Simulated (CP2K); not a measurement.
# GaAs (P6_3mc) in CP2K: notebook, part 3 of 3

CP2K 2026.2. Earlier steps stand in the parts before.

## (15) Phonons, LDA

File gaas_phonons.inp:

```
&GLOBAL
  PROJECT gaas_phonons
  RUN_TYPE VIBRATIONAL_ANALYSIS
  PRINT_LEVEL LOW
&END GLOBAL
&FORCE_EVAL
  METHOD QS
  &DFT
    BASIS_SET_FILE_NAME BASIS_MOLOPT_UZH
    POTENTIAL_FILE_NAME GTH_POTENTIALS
    &MGRID
      CUTOFF 450
      REL_CUTOFF 60
      NGRIDS 5
    &END MGRID
    &QS
      METHOD GPW
      EPS_DEFAULT 1.0E-10
      EXTRAPOLATION USE_PREV_P
    &END QS
    &KPOINTS
      SCHEME MONKHORST-PACK 6 6 3
      GAMMA_CENTERED T
    &END KPOINTS
    &SCF
      SCF_GUESS ATOMIC
      EPS_SCF 1.0E-7
      MAX_SCF 100
      ADDED_MOS 14
      CHOLESKY OFF
      EPS_EIGVAL 1.0E-7
      &DIAGONALIZATION ON
        ALGORITHM STANDARD
      &END DIAGONALIZATION
      &MIXING ON
        METHOD BROYDEN_MIXING
        ALPHA 0.4
        BETA 1.5
        NBUFFER 8
      &END MIXING
      &SMEAR ON
        METHOD FERMI_DIRAC
        ELECTRONIC_TEMPERATURE 580.23
      &END SMEAR
    &END SCF
    &XC
      &XC_FUNCTIONAL
        &LDA_X
        &END LDA_X
        &LDA_C_PW
        &END LDA_C_PW
      &END XC_FUNCTIONAL
    &END XC
    &PRINT
      &KPOINTS ON
      &END KPOINTS
      &MULLIKEN ON
      &END MULLIKEN
      &MO ON
        ENERGIES T
        OCCUPATION_NUMBERS T
        &EACH
          QS_SCF 0
        &END EACH
        ADD_LAST NUMERIC
      &END MO
    &END PRINT
  &END DFT
  &SUBSYS
    &CELL
      ABC 3.9935904432 3.9935904432 6.5861091900
      ALPHA_BETA_GAMMA 90.0000000000 90.0000000000 120.0000000002
      PERIODIC XYZ
    &END CELL
    &COORD
      SCALED
      As  0.6666666667 0.3333333333 0.8740159000
      As  0.3333333333 0.6666666667 0.3740159000
      Ga  0.6666666667 0.3333333333 0.4999841000
      Ga  0.3333333333 0.6666666667 0.9999841000
    &END COORD
    &KIND As
      BASIS_SET TZVP-MOLOPT-PBE-GTH-q5
      POTENTIAL GTH-PADE-q5
    &END KIND
    &KIND Ga
      BASIS_SET TZVP-MOLOPT-PBE-GTH-q13
      POTENTIAL GTH-PADE-q13
    &END KIND
    &PRINT
      &ATOMIC_COORDINATES ON
      &END ATOMIC_COORDINATES
      &CELL ON
      &END CELL
    &END PRINT
  &END SUBSYS
  &PRINT
    &FORCES ON
    &END FORCES
  &END PRINT
&END FORCE_EVAL
&VIBRATIONAL_ANALYSIS
  DX [angstrom] 0.01
  FULLY_PERIODIC T
  NPROC_REP 1
&END VIBRATIONAL_ANALYSIS
```

Potentials or basis: GTH_POTENTIALS As GTH-PADE-q5, Ga GTH-PADE-q13; TZVP-MOLOPT-PBE-GTH basis.

The run is started by

```sh
OMP_NUM_THREADS=1 cp2k.psmp -i gaas_phonons.inp -o gaas_phonons.out
```

gaas_phonons.out:

```text

 CP2K| version string:                                       CP2K version 2026.2
 CP2K| Input file name                                          gaas_phonons.inp

 GLOBAL| Force Environment number                                              1
 GLOBAL| Basis set file name                                    BASIS_MOLOPT_UZH
 GLOBAL| Potential file name                                      GTH_POTENTIALS
 GLOBAL| MM Potential file name                                     MM_POTENTIAL
 GLOBAL| Coordinate file name                                      __STD_INPUT__
 GLOBAL| Method name                                                        CP2K
 GLOBAL| Project name                                               gaas_phonons
 GLOBAL| Run type                                           VIBRATIONAL_ANALYSIS
 GLOBAL| FFT library                                                       FFTW3
 GLOBAL| Diagonalization library                                       ScaLAPACK
[... 7 lines left out ...]
 GLOBAL| CPU model name                                                  UNKNOWN

 CELL| Volume [angstrom^3]:                                            90.967573
 CELL| Vector a [angstrom]:       3.994     0.000     0.000   |a| =     3.993590
 CELL| Vector b [angstrom]:      -1.997     3.459     0.000   |b| =     3.993590
 CELL| Vector c [angstrom]:       0.000     0.000     6.586   |c| =     6.586109
 CELL| Angle (b,c), alpha [degree]:                                    90.000000
 CELL| Angle (a,c), beta  [degree]:                                    90.000000
 CELL| Angle (a,b), gamma [degree]:                                   120.000000
 CELL| Numerically orthorhombic:                                              NO
 CELL| Periodicity                                                           XYZ

 CELL_REF| Volume [angstrom^3]:                                        90.967573
 CELL_REF| Vector a [angstrom     3.994     0.000     0.000   |a| =     3.993590
 CELL_REF| Vector b [angstrom    -1.997     3.459     0.000   |b| =     3.993590
 CELL_REF| Vector c [angstrom     0.000     0.000     6.586   |c| =     6.586109
 CELL_REF| Angle (b,c), alpha [degree]:                                90.000000
 CELL_REF| Angle (a,c), beta  [degree]:                                90.000000
 CELL_REF| Angle (a,b), gamma [degree]:                               120.000000
 CELL_REF| Numerically orthorhombic:                                          NO
 CELL_REF| Periodicity                                                       XYZ
[... 9 lines left out ...]
 TOTAL NUMBERS AND MAXIMUM NUMBERS

  Total number of            - Atomic kinds:                                   2
                             - Atoms:                                          4
                             - Shell sets:                                     4
                             - Shells:                                        34
                             - Primitive Cartesian functions:                 20
                             - Cartesian basis functions:                    116
                             - Spherical basis functions:                    102

  Maximum angular momentum of the orbital basis functions:                     3

 MODULE QUICKSTEP: ATOMIC COORDINATES IN ANGSTROM

   Atom Kind Element         X             Y             Z       Z(eff)     Mass
      1    1 As   33      1.996795      1.152850      5.756364   5.0000  74.9216
      2    1 As   33     -0.000000      2.305701      2.463310   5.0000  74.9216
      3    2 Ga   31      1.996795      1.152850      3.292950  13.0000  69.7230
      4    2 Ga   31     -0.000000      2.305701      6.586004  13.0000  69.7230

 SCF PARAMETERS         Density guess:                                    ATOMIC
                        --------------------------------------------------------
                        max_scf:                                             100
                        max_scf_history:                                       0
                        max_diis:                                              4
                        --------------------------------------------------------
                        eps_scf:                                        1.00E-07
                        eps_scf_history:                                0.00E+00
                        eps_diis:                                       1.00E-01
                        eps_eigval:                                     1.00E-07
                        --------------------------------------------------------
                        level_shift [a.u.]:                             0.000000
                        added MOs                                        14    0
                        --------------------------------------------------------
                        Mixing method:                            BROYDEN_MIXING
                                                charge density mixing in g-space
                        --------------------------------------------------------
                        Smear method:                                FERMI_DIRAC
                        Electronic temperature [K]:                        580.2
                        Electronic temperature [a.u.]:                  1.84E-03
                        Accuracy threshold:                             1.00E-10
                        --------------------------------------------------------
                        No outer SCF

 *******************************************************************************
                                    Kpoints
 *******************************************************************************
 BRILLOUIN| K-point scheme                                        Monkhorst-Pack
 BRILLOUIN| K-Point grid                                             6    6    3
 BRILLOUIN| Gamma-centered k-point mesh                                     ON
 BRILLOUIN| K-point symmetry accuracy                               0.100000E-05
 BRILLOUIN| K-Point point group symmetrization                               OFF
 BRILLOUIN| Wavefunction type                                            COMPLEX
 BRILLOUIN| List of Kpoints [2 Pi/Bohr]                                       56
 BRILLOUIN| Number           Weight            X              Y              Z
 BRILLOUIN|     1           0.01852       -0.33333       -0.33333       -0.33333
 BRILLOUIN|     2           0.01852       -0.33333       -0.33333        0.00000
 BRILLOUIN|     3           0.01852       -0.33333       -0.33333        0.33333
 BRILLOUIN|     4           0.01852       -0.33333       -0.16667       -0.33333
 BRILLOUIN|     5           0.01852       -0.33333       -0.16667        0.00000
 BRILLOUIN|     6           0.01852       -0.33333       -0.16667        0.33333
[... 32 lines left out ...]
 BRILLOUIN|    39           0.01852        0.00000       -0.33333        0.33333
 BRILLOUIN|    40           0.01852        0.00000       -0.16667       -0.33333
 [... further k-points ...]
 *******************************************************************************

 *******************************************************************************
 *******************************************************************************
 **  #  #   #    #                  #     #                      ##           **
 **  #  #        ###   # ##   ###  ####         ##   # #    ###   #           **
 **  #  #   #    #  #  ##    #  #   #     #    #  #  ## #  #  #   #           **
 **  #  #  # #    ###   #    #  #   ###         ###                           **
 **  #  #  ## #  #  #   #    #  #  ##     #    ##                             **
 **  ####  #  #  # ##   #     ###    ##   #      ##  N. Replicas:           1 **
 **  #  #  #  #   # #  ###      #  ###    #    ###   N. Procs/Rep:          1 **
 **                                       2008 - 2015                         **
 *******************************************************************************
 *******************************************************************************

 REPLICA| layout of the replica grid, number of groups                         1
 REPLICA| layout of the replica grid, size of each group                       1
 REPLICA| MPI process to grid (group,rank) correspondence:
  (   0 :    0,   0)

 VIB|                        NORMAL MODES - CARTESIAN DISPLACEMENTS
 VIB|
 VIB|                         1                    2                    3
 VIB|Frequency (cm^-1)  4.3051204919E+01    4.3069073584E+01    1.9569209062E+02
 VIB|Red.Masses (a.u.)  7.2072348431E+01    7.2072481880E+01    7.0827941683E+01
 VIB|Frc consts (a.u.)  5.0551115135E-03    5.0593180619E-03    1.0264613749E-01
  ATOM  EL               X     Y     Z       X     Y     Z       X     Y     Z
     1  As             -0.03 -0.47  0.00   -0.47  0.03 -0.00   -0.00  0.00  0.33
     2  As              0.03  0.47  0.00    0.47 -0.03  0.00    0.00  0.00 -0.33
     3  Ga              0.03  0.52 -0.00    0.52 -0.03 -0.00   -0.00 -0.00  0.63
     4  Ga             -0.03 -0.52 -0.00   -0.52  0.03  0.00    0.00 -0.00 -0.63

 VIB|                         4                    5                    6
 VIB|Frequency (cm^-1)  2.2128886671E+02    2.4403386392E+02    2.4403675925E+02
 VIB|Red.Masses (a.u.)  7.3686355876E+01    7.2386092642E+01    7.2385958088E+01
 VIB|Frc consts (a.u.)  1.3655187045E-01    1.6313485901E-01    1.6313842680E-01
  ATOM  EL               X     Y     Z       X     Y     Z       X     Y     Z
     1  As             -0.00  0.00  0.62    0.02  0.51  0.00   -0.51  0.02  0.00
     2  As              0.00  0.00 -0.62   -0.02 -0.51  0.00    0.51 -0.02  0.00
     3  Ga             -0.00 -0.00 -0.34    0.02  0.49 -0.00   -0.49  0.02 -0.00
     4  Ga              0.00 -0.00  0.34   -0.02 -0.49 -0.00    0.49 -0.02 -0.00

 VIB|                         7                    8                    9
 VIB|Frequency (cm^-1)  2.5410085201E+02    2.5952473303E+02    2.5952764380E+02
 VIB|Red.Masses (a.u.)  7.2135700719E+01    7.2135700732E+01    7.2135700724E+01
 VIB|Frc consts (a.u.)  1.7626007161E-01    1.8386505911E-01    1.8386918349E-01
  ATOM  EL               X     Y     Z       X     Y     Z       X     Y     Z
     1  As              0.00 -0.00  0.48   -0.03 -0.48  0.00    0.48 -0.03 -0.00
     2  As              0.00  0.00  0.48   -0.03 -0.48 -0.00    0.48 -0.03 -0.00
     3  Ga             -0.00 -0.00 -0.52    0.04  0.52  0.00   -0.52  0.04  0.00
     4  Ga             -0.00  0.00 -0.52    0.04  0.52  0.00   -0.52  0.04  0.00
```

Caveat: the basis of atomic orbitals isn't converged, which shifts pressures, moduli and gaps.
